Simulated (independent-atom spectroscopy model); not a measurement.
## Photoelectron survey of Ba₂YbRuO₆

Material: Ba₂YbRuO₆, density 7.206 g/cm³ (from a DFT-relaxed cell). Simulated without chemical shifts from Dirac-Slater cross sections, dipole angular factors and TPP-2M paths; analyser transmission is flat. The TPP-2M gap parameter is set to 0, which shortens the paths if the solid is an insulator. At this photon energy non-dipole terms are ignored and TPP-2M is extrapolated. Listed are full shells bound by more than 14 eV, with kinetic energy above 150 eV and area above 1 % of the strongest (a doublet is listed only if both partners pass the cuts on binding and kinetic energy, and then whole if its stronger partner passes 1 %); Auger lines and the 2s levels of N, O and F are left out, and shallow levels are bands in real solids.

Input settings:

```yaml
task: "xps"
elements: ["Ba", "Yb", "Ru", "O"]
counts: [2, 1, 1, 6]
density: 7.206   # g/cm^3
photon_energy: 9251.7   # eV
source_analyser_angle: 54.7   # deg
valence_electrons: 56
tpp_gap_parameter: 0.0   # eV
```

Conditions: photon energy 9251.7 eV, 54.7° between source and analyser.

```
binding energy (eV)  assignment  relative intensity
               89.9    Ba 4d5/2                 1.8
               92.6    Ba 4d3/2                 1.3
              178.6    Ba 4p3/2                 6.4
              182.4    Yb 4d5/2                 3.8
              191.2    Yb 4d3/2                 2.9
              192.0    Ba 4p1/2                 3.8
              253.5       Ba 4s                 5.0
              339.7    Yb 4p3/2                 7.9
              388.7    Yb 4p1/2                 4.7
              461.5    Ru 3p3/2                 5.2
              480.5       Yb 4s                 4.7
              483.3    Ru 3p1/2                 3.0
              532.0        O 1s                 5.3
              586.1       Ru 3s                 5.2
              780.5    Ba 3d5/2                 9.0
              795.7    Ba 3d3/2                 6.6
             1063.0    Ba 3p3/2                28.8
             1137.0    Ba 3p1/2                16.7
             1293.0       Ba 3s                19.6
             1528.0    Yb 3d5/2                17.4
             1576.0    Yb 3d3/2                13.1
             1950.0    Yb 3p3/2                30.9
             2173.0    Yb 3p1/2                17.7
             2398.0       Yb 3s                15.2
             2838.0    Ru 2p3/2                25.8
             2967.0    Ru 2p1/2                14.6
             3224.0       Ru 2s                20.9
             5247.0    Ba 2p3/2               100.0
             5624.0    Ba 2p1/2                54.8
             5989.0       Ba 2s                43.0
```

Problem. How do the shares of the listed intensity compare with the atomic fractions?

Solution. Ba: 59.9 % of the intensity, 20.0 % of the atoms; Yb: 23.9 % of the intensity, 10.0 % of the atoms; Ru: 15.1 % of the intensity, 10.0 % of the atoms; O: 1.1 % of the intensity, 60.0 % of the atoms. Subshell cross sections and mean free paths differ from peak to peak.
